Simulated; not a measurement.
# Mg3Sb2 (P-3m1): settings compared, part 2 of 2

**3. Band structure, PBE0**

input

```
crystal:
  lattice:
    - [4.582, 0.0, 0.0]
    - [-2.291, 3.9681284001, 0.0]
    - [0.0, 0.0, 7.244]
  atoms:
    - { symbol: Sb, position: [0.6666666667, 0.3333333333, 0.765] }
    - { symbol: Sb, position: [0.3333333333, 0.6666666667, 0.235] }
    - { symbol: Mg, position: [0.0, 0.0, 0.0] }
    - { symbol: Mg, position: [0.6666666667, 0.3333333333, 0.37] }
    - { symbol: Mg, position: [0.3333333333, 0.6666666667, 0.63] }
hamiltonian:
  xc: pbe0
  pseudopotentials: { kind: paw }
kpoints:
  mp_grid: { grid: [6, 6, 4] }
  band_path:
    path:
      - [[0.0, 0.0, 0.0], [0.5, 0.0, 0.0], [0.3333333333, 0.3333333333, 0.0], [0.0, 0.0, 0.0], [0.0, 0.0, 0.5], [0.5, 0.0, 0.5], [0.3333333333, 0.3333333333, 0.5], [0.0, 0.0, 0.5]]
      - [[0.5, 0.0, 0.5], [0.5, 0.0, 0.0]]
      - [[0.3333333333, 0.3333333333, 0.0], [0.3333333333, 0.3333333333, 0.5]]
    npoints: 4
scf:
  occupations: { method: fermi_dirac, width: 0.05 }
  n_extra_bands: 12
output:
  forces: true
  stress: true
  eigenvalues: true
  fatbands: false
  write_density: true
  write_potential: true
  elf: true
  volumetric_format: npy
```

Potentials or basis: built-in PAW.

Output:

```text
Warning: output.stress: scf.convergence.dr2_threshold = 1e-7 eV (the SCF's general default) is looser than the 5e-10 eV advised for a printed stress (1e-10 eV for each atom of the cell: 5). What an SCF threshold leaves in a stress goes as its square root, and in the free energy as the threshold itself, and one threshold admits the most on a small cell: of the crystals measured, under no hybrid functional and no lock of the moments, on runs that ended without the residual-converged pass, on stresses that held no estimate of that error, the worst erred by over 100 MPa in a component at 1e-7 eV an atom and by under 5 at 1e-10. Set scf.convergence.dr2_threshold to 5e-10 eV or tighter. The threshold is an SCF's pass mark: one that does not reach it within its budget of iterations ends unconverged, or closes short of it on a stop that the run arms, and scf.convergence.dr2_threshold's page says what that costs each kind of run
Warning: output.stress: scf.exx.energy_threshold = 1e-6 eV is looser than the 5e-8 eV advised for a stress under a hybrid functional (1e-8 eV for each atom of the cell: 5). Every SCF of the exchange loop can meet its threshold on dr2 while the loop round them stops early: no threshold on dr2 bounds what that leaves in the stress. Set scf.exx.energy_threshold to 5e-8 eV or tighter. The threshold is the loop's pass mark: a loop that does not reach it within its budget of cycles ends unconverged, and scf.exx.energy_threshold's page has the law
scf.n_extra_bands = 12 over 30 filled bands (N_el = 60.0): the run solves 42 bands
GPUs: using 1 of 1 available (devices: 1).
Engine: dft, x86_64-unknown-linux-gnu
Pseudopotentials: kind: paw
Pseudopotential: Sb, paw, valence charge 15, recommended cutoff 420 eV (normal), Sb.paw
Pseudopotential: Mg, paw, valence charge 10, recommended cutoff 420 eV (normal), Mg.paw
Functional definition: PBE0
  parameter a = 0.25
  parameter kappa = 0.804
  parameter beta = 0.06672455060314922
  exchange = (1 - a)*pbe_x(kappa = kappa, mu = beta*pi^2/3) + a*exact_x
  correlation = pbe_c(beta = beta)
device memory: the entry about to start is reckoned to put 1.6 GiB on a device that reports 45.4 GiB free (of which the cap on the GPU budget leaves the run 18.0 GiB)
GPU FFT provider: cuFFT
GPU libraries: cuBLAS 13.8.2, cuFFT 12.4.0, cuSOLVER 12.3.4
Crystal: 5 atoms, lattice volume = 131.710 Å³
Basis set: ecut = 420 eV, 2599 PW (Γ), exchange–correlation on 64×64×100 points (8 copies of the dense FFT grid, shifted against one another)
Bands: 42, of which v1, the nominal top of the filled ones, is band 30 counted from 1 (29 counted from 0)
Symmetry: 12 space group operations
Space group: P-3m1 (ITA 164), of the structure as read, at distance tolerance 5.1e-5 Å
k-points: 24 of 144
Non-local potential: Sb, projectors of the file, l = 0: 2, l = 1: 2, l = 2: 2, l = 3: 2
Non-local potential: Mg, projectors of the file, l = 0: 3, l = 1: 2, l = 2: 1
PAW form: soft (Blöchl's): semilocal exchange-correlation on the pseudo side does not see the compensation charge
PAW frozen core: Sb, regenerated for the run's functional, and the local potential with it (the file was generated under x = pbe(κ = 0.804, μ = 0.2195149727645171), c = pbe(β = 0.06672455060314922))
PAW frozen core: Mg, regenerated for the run's functional, and the local potential with it (the file was generated under x = pbe(κ = 0.804, μ = 0.2195149727645171), c = pbe(β = 0.06672455060314922))
PAW one-centre angular grid: Sb, 590 points (default); XC on 64 Gauss nodes
PAW one-centre angular grid: Mg, 110 points (default); XC on 64 Gauss nodes
Initial density: superposition of atomic densities (neutral atoms: chi_scale 0, normalization atom), corrected by the library's trained network
Initial wavefunctions: pseudopotential atomic-orbital guess
GPU buffer pool allocated for 51200 grid points (all kernels)
GPU transforms: local potential and band sums: pruned to the plane-wave sphere, on 30×32×50
Functional: x = pbe(κ = 0.804, μ = 0.2195149727645171), c = pbe(β = 0.06672455060314922), warm-up for x = 0.75 pbe(κ = 0.804, μ = 0.2195149727645171) + 0.25 exact, c = pbe(β = 0.06672455060314922)
SCF iter   1: F=—  HF=-18742.226944 eV  |F-HF|=—  |Δ(HF+E_count)|=         —  Δρ=1.86e-3  dr2=1.06e-2  ethr=1.77e-3  ⟨swp⟩=13.3  Hψ=4962  notcnv=0
[... 41 lines left out ...]
SCF iter   3: F=—  HF=-18750.908188 eV  |F-HF|=—  |Δ(HF+E_count)|=   3.19e-8  Δρ=5.84e-6  dr2=1.45e-7  ethr=6.92e-10  ⟨swp⟩=4.8  Hψ=2418  notcnv=0  defer=4
SCF iter   4: F=—  HF=-18750.908188 eV  |F-HF|=—  |Δ(HF+E_count)|=   4.74e-8  Δρ=2.65e-6  dr2=1.75e-8  ethr=2.24e-10  ⟨swp⟩=3.6  Hψ=2052  notcnv=0  defer=3
SCF iter   5: F=-18750.908188 eV  HF=-18750.908188 eV  |F-HF|=1.09e-10  |Δ(HF+E_count)|=   5.19e-9  Δρ=1.23e-6  dr2=1.15e-9  ethr=2.79e-11  ⟨swp⟩=4.7  Hψ=2549  notcnv=0  defer=8
SCF 3 converged in 5 iterations: F = -18750.908188 eV  dr2 = 1.15e-9
  Residual-converged pass: ⟨swp⟩=3.9  Hψ=2621  notcnv=0  max |occ|·‖R‖ = 2.7e-7 eV (tolerance 2.7e-7 eV)  dr2=1.19e-9  dr2_onsite=5.14e-11  max |Δocc| = 1.3e-15
hybrid outer 2: dexx = +7.530e-7 eV, tail = 5.41e-8 eV, Δε = 2.41e-3 eV (about 1.07e-4 eV left of the loop's levels), ΔF = 3.05e-4 eV/Å (tail 3.28e-4)
device memory: the entry about to start is reckoned to put 1.0 GiB on a device that reports 54.6 GiB free (of which the cap on the GPU budget leaves the run 18.0 GiB)
NSCF: frozen V_eff on 39 k-points, pencils in batches of 32, up to order 188
hybrid SCF converged: 2 outer / 11 inner (+8 warm-up), last move |dexx| = 7.53e-7 eV, tail = 5.41e-8 eV
Stability not checked: this state was not tested for a lower state beside it, because the functional holds exact exchange (a hybrid, or Hartree-Fock), whose exchange loop this test does not read (fock_operator; see scf.lower_state_search)
Free energy (F): -18750.908188 eV
Frozen-core exchange: fock
Harris-Foulkes:  -18750.908188 eV  (|F-HF|=1.09e-10)
Internal energy: -18750.908188 eV  (E = F + TS)
E sigma→0 (E₀):  -18750.908188 eV
Entropy (-TS):   -0.000000 eV (-0.000 meV/atom)
Fermi energy:    7.216664 eV
--- Per-component energies (eV) ---
  E_band       = -1620.922156
  E_kinetic    = 642.791421
  E_local      = -8340.781788  (includes V_loc(G=0)·N_el)
  E_nonlocal   = 1010.796014
  E_hartree    = 3322.371966
  E_xc         = -280.788418
  E_vxc        = -236.312079  (∫ρ·V_xc dr)
  E_exx        = -259.740154  (= α·E_x^exact, valence–valence)
  E_paw        = -9865.102577  (= ΣΔE_a)
  E_vpaw       = -822.679250  (= ΣTr[D̂ρ^β])
  E_aug_tail   = -0.000011  (compensation charges beyond the density's cutoff)
  E_ewald      = -4980.430225
  E_core_change = -0.024414  (= ΣΔE_core)
  E_smearing   = -0.000000  (= −TS)
  E_closure    = -0.000001  (closes the sum)
  Σ components = -18750.908188   (vs F -18750.908188, Δ=0.00e0)
--- Forces (eV/Å), atoms counted from 1 ---
  atom   1  Sb     0.00000000    -0.00000000     0.38178710
  atom   2  Sb    -0.00000000     0.00000000    -0.38178710
  atom   3  Mg     0.00000000     0.00000000     0.00000000
  atom   4  Mg     0.00000000     0.00000000    -0.18462079
  atom   5  Mg     0.00000000    -0.00000000     0.18462079
  max |Σ_I F_I| component: 0.00e0 eV/Å
--- Stress (GPa, compression-positive) ---
       -0.397976       0.000000      -0.000000
        0.000000      -0.397976      -0.000000
       -0.000000       0.000000       0.354219
  P = ⅓ Tr σ = -0.1472 GPa (-1.472 kbar)
--- Band table (eV; the first three rows and the last of 24) ---
  k-point 0: bands = ["-75.8961", "-74.9742", "-74.9729", "-40.7922", "-40.7865", "-40.7865", "-39.8681", "-39.8681", "-39.8641", "-39.8624", "-39.8624", "-39.8586", "-23.8894", "-23.8894", "-23.8889", "-23.8889", "-23.8869", "-23.8866", "-23.8701", "-23.8701", "-23.8680", "-23.8680", "-4.8296", "-3.4267", "1.1258", "5.4213", "5.4213", "6.2262", "6.2262", "6.5848", "8.9955", "9.1180", "10.9912", "10.9912", "11.9488", "12.0897", "12.0897", "13.0783", "13.0783", "13.2876", "13.5941", "13.5941"]
  k-point 1: bands = ["-75.8961", "-74.9742", "-74.9729", "-40.7922", "-40.7865", "-40.7865", "-39.8681", "-39.8681", "-39.8642", "-39.8624", "-39.8624", "-39.8586", "-23.8896", "-23.8896", "-23.8888", "-23.8888", "-23.8868", "-23.8866", "-23.8701", "-23.8701", "-23.8680", "-23.8680", "-4.6803", "-3.7209", "1.7560", "5.2106", "5.5222", "5.5222", "6.1094", "6.1094", "9.2764", "9.7926", "10.7620", "10.7620", "11.7904", "11.7904", "11.8422", "12.9705", "13.5110", "13.5110", "13.8282", "14.7039"]
  k-point 2: bands = ["-75.8961", "-74.9742", "-74.9729", "-40.7922", "-40.7865", "-40.7865", "-39.8681", "-39.8681", "-39.8642", "-39.8624", "-39.8624", "-39.8586", "-23.8896", "-23.8896", "-23.8887", "-23.8887", "-23.8867", "-23.8867", "-23.8700", "-23.8700", "-23.8681", "-23.8681", "-4.2722", "-4.2564", "3.2318", "3.3320", "5.7089", "5.7089", "5.9061", "5.9061", "9.6527", "9.8037", "10.6518", "10.6518", "11.4516", "11.4516", "11.9471", "12.6352", "14.7791", "14.7791", "14.7970", "14.8898"]
  k-point 23: bands = ["-75.8961", "-74.9735", "-74.9735", "-40.7921", "-40.7868", "-40.7868", "-39.8694", "-39.8680", "-39.8680", "-39.8617", "-39.8590", "-39.8590", "-23.8894", "-23.8894", "-23.8893", "-23.8883", "-23.8851", "-23.8851", "-23.8691", "-23.8683", "-23.8683", "-23.8676", "-3.1946", "-3.1946", "1.8518", "1.8518", "2.3321", "2.8556", "5.5368", "5.5368", "9.7126", "9.7126", "10.3714", "10.4477", "12.7524", "13.3074", "13.3074", "13.6486", "13.9988", "13.9988", "17.4936", "17.4936"]
```

Wall time 2.2 min (1 × NVIDIA H100 80GB HBM3 with 2 threads of AMD EPYC 7R13 (Zen 3), shared host); peak memory 4.2 GiB.

Results:

```yaml
Free_energy: -18750.9082 eV
Pressure: -0.1 GPa
Largest_force: 0.382 eV/Å
Band_gap_on_the_k_mesh: 1.30 eV, indirect (least direct gap 2.41 eV)
Band_gap_along_the_path: 1.30 eV, indirect (least direct gap 2.41 eV)
```

Forces in eV/Å, atoms in the order of the input:
```
Sb   0.000  0.000  0.382
Sb   0.000  0.000 -0.382
Mg   0.000  0.000  0.000
Mg   0.000  0.000 -0.185
Mg   0.000  0.000  0.185
```

Levels at the corners of the path, in eV from the valence-band top:
| point | band 28 | band 29 | band 30 | band 31 | band 32 | band 33 |
| --- | --- | --- | --- | --- | --- | --- |
| Γ | -0.36 | -0.36 | 0.00 | 2.41 | 2.53 | 4.41 |
| M | -2.48 | -2.36 | -0.93 | 1.62 | 3.28 | 3.28 |
| K | -2.77 | -2.77 | -2.74 | 1.30 | 5.58 | 5.94 |
| Γ | -0.36 | -0.36 | 0.00 | 2.41 | 2.53 | 4.41 |
| A | -0.88 | -0.68 | -0.68 | 3.07 | 3.22 | 4.07 |
| L | -1.85 | -1.74 | -1.63 | 1.59 | 2.52 | 3.03 |
| H | -3.73 | -1.05 | -1.05 | 3.13 | 3.13 | 3.79 |
| A | -0.88 | -0.68 | -0.68 | 3.07 | 3.22 | 4.07 |
| L | -1.85 | -1.74 | -1.63 | 1.59 | 2.52 | 3.03 |
| M | -2.48 | -2.36 | -0.93 | 1.62 | 3.28 | 3.28 |
| K | -2.77 | -2.77 | -2.74 | 1.30 | 5.58 | 5.94 |
| H | -3.73 | -1.05 | -1.05 | 3.13 | 3.13 | 3.79 |

Caveat: spin-orbit coupling is left out, which moves the levels of the heavy elements; the PAW data sets come from PBE, with cores solved anew for the run's functional, which leaves a small shift of forces and pressure; the thresholds are loose for stress.
